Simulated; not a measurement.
Relaxation of VAu4, step by step

Level of theory: DFT, PBEsol, scalar-relativistic, collinear spin; plane waves to 420 eV with PAW datasets, Γ-centred 8×8×8 mesh, 0.05 eV Gaussian smearing. The datasets are the program's generated set soft_2.

The chain of runs began from a structure of the Materials Project database, expanded in volume; all values here are this work's own. Such entries can be computed or ordered models and not known phases.

```yaml
crystal:
  lattice:
    - [-3.2670336578, 3.2670336578, 2.0283818514]
    - [3.2670336578, -3.2670336578, 2.0283818514]
    - [3.2670336578, 3.2670336578, -2.0283818514]
  atoms:
    - { symbol: Au, position: [0.39658358, 0.20474355, 0.60132713] }
    - { symbol: Au, position: [0.60341642, 0.79525645, 0.39867287] }
    - { symbol: Au, position: [0.79525645, 0.39658358, 0.19184003] }
    - { symbol: Au, position: [0.20474355, 0.60341642, 0.80815997] }
    - { symbol: V, position: [0.0, 0.0, 0.0], spin: 1.0 }
basis:
  ecutwfc: 420
  ecutrho_ratio: 4
kpoints:
  mp_grid: { grid: [8, 8, 8] }
hamiltonian:
  xc: pbesol
scf:
  occupations: { method: gaussian, width: 0.05 }
output:
  forces: true
  stress: true
  eigenvalues: true
  populations: true
magnetization:
  spin_polarized: true
relax:
  f_tol: 0.01
  max_steps: 60
  cell: { stress_tol: 0.04 }
```

Launched as:
```sh
dft run input.yaml --threads 4 --pin off --max-ram 7168MiB --backend cpu --events-out ev --progress --plain --runs-dir out
```

Positions (Å) and forces (eV/Å) at the first step:

```xyz
5
Lattice="-3.267 3.267 2.028 3.267 -3.267 2.028 3.267 3.267 -2.028" Properties=species:S:1:pos:R:3:forces:R:3 pbc="T T T"
Au    1.338    2.591    0.000    0.084   -0.042    0.000
Au    1.929    0.676    2.028   -0.084    0.042    0.000
Au   -0.676    1.929    2.028   -0.042   -0.084    0.000
Au    3.943    1.338    0.000    0.042    0.084    0.000
V     0.000    0.000    0.000    0.000    0.000    0.000
```

Task: Where does the relaxation end?

Result: After 6 further evaluations the energy is 30.6 meV/atom lower and the largest force component 0.000 eV/Å; space group I4/m.
```xyz
5
Lattice="-3.201 3.201 1.990 3.201 -3.201 1.990 3.201 3.201 -1.990" Properties=species:S:1:pos:R:3 pbc="T T T"
Au    1.313    2.536    0.000
Au    1.887    0.664    1.990
Au   -0.664    1.887    1.990
Au    3.865    1.313    0.000
V     0.000    0.000    0.000
```

The course:

```tsv
step	E − E(end) (meV/atom)	largest force component (eV/Å)	P (GPa)	a (Å)	b (Å)	c (Å)	accepted
1	30.57	0.084	-8.99	5.046	5.046	5.046	yes
2	74.29	0.037	19.44	4.802	4.802	4.802	no
3	0.94	0.024	-1.98	4.964	4.964	4.964	yes
4	-0.30	0.013	0.21	4.941	4.941	4.941	yes
5	-0.31	0.012	0.00	4.944	4.944	4.944	yes
6	-0.32	0.000	0.00	4.944	4.944	4.944	yes
7	0.00	0.000	0.01	4.944	4.944	4.944	yes
```

Late in the path the plane-wave basis is renewed for the changed cell, which shifts energy and pressure at the same geometry (Pulay error), so rows before the renewal hold an offset.

Step 2 in full:

```xyz
5
Lattice="-3.108 3.108 1.935 3.108 -3.108 1.935 3.108 3.108 -1.935" Properties=species:S:1:pos:R:3:forces:R:3 pbc="T T T"
Au    1.270    2.467    0.000    0.037   -0.033    0.000
Au    1.838    0.641    1.935   -0.037    0.033    0.000
Au   -0.641    1.838    1.935   -0.033   -0.037    0.000
Au    3.748    1.270    0.000    0.033    0.037    0.000
V     0.000    0.000    0.000    0.000    0.000    0.000
```

It ran for 6 min on 4 threads of Intel(R) Xeon(R) Processor @ 2.50GHz (Skylake/Cascade Lake), with other jobs on the host, peak memory 0.85 GiB.

Scalar-relativistic only: spin–orbit splittings of the heavy atoms' levels are missing. Site moments are of spin, integrated over atomic spheres. Only parallel moments were tried, so the real magnetic order may be another.
